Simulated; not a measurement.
# One structure, 4 elements: GaN, GaP, GaAs, GaSb

Plane-wave DFT with scalar-relativistic PAW potentials, cutoff 500 eV, Γ-centred meshes chosen by cell and gap, Gaussian smearing with energies taken to zero width. Every cell was relaxed (cell and atoms) in a run of its own, within the symmetry of its start. Functional: r2SCAN.

All members share space group P6_3mc and the same sites; only the element on one set of sites changes (N, P, As, Sb). Members needn't be the stable form of their composition. Energies over the elements, where given, are against the elements' standard states in the same functional (H₂, N₂, O₂ and halogens uncorrected, Hg as a solid). The first member:

Space group P6_3mc (No. 186). a = 3.183 Å, b = 3.183 Å, c = 5.184 Å, α = 90.00°, β = 90.00°, γ = 120.00°
```csv
atom,site,symmetry,x,y,z
Ga,2b,3m.,0.6667,0.3333,0.4991
N,2b,3m.,0.6667,0.3333,0.8759
```

Task: How do size, gap and binding change down the group?

Result:
```tsv
compound	V (Å³/atom)	a (Å)	c (Å)	gap on mesh (eV)	energy over elements (eV/atom)
GaN	11.37	3.183	5.184	2.35	-0.654
GaP	20.25	3.842	6.337	1.74	-0.517
GaAs	22.75	3.993	6.588	0.96	-0.442
GaSb	28.82	4.321	7.130	0.40	-0.224
```

Over the series the volume grows at each step down the group; the gap narrows; binding against the elements weakens. Less electronegative, larger anions gain less from charge transfer and lattice energy, in line with the weaker binding.

Spin-orbit coupling is left out, which matters for the bands of heavy elements.

Timing: 9 timed runs behind this (inputs of 2 to 4 atoms) took 18 s to 11 min of wall time each (median 40 s), on 1 to 8 threads of various Intel Xeon processors (where recorded). Launch command of the longest: `dft run input.yaml --threads 1 --pin off --max-ram 2560MiB --backend cpu --events-out ev --progress --plain --runs-dir out`. Some hosts were shared, so the times are rough. The program was a development build.
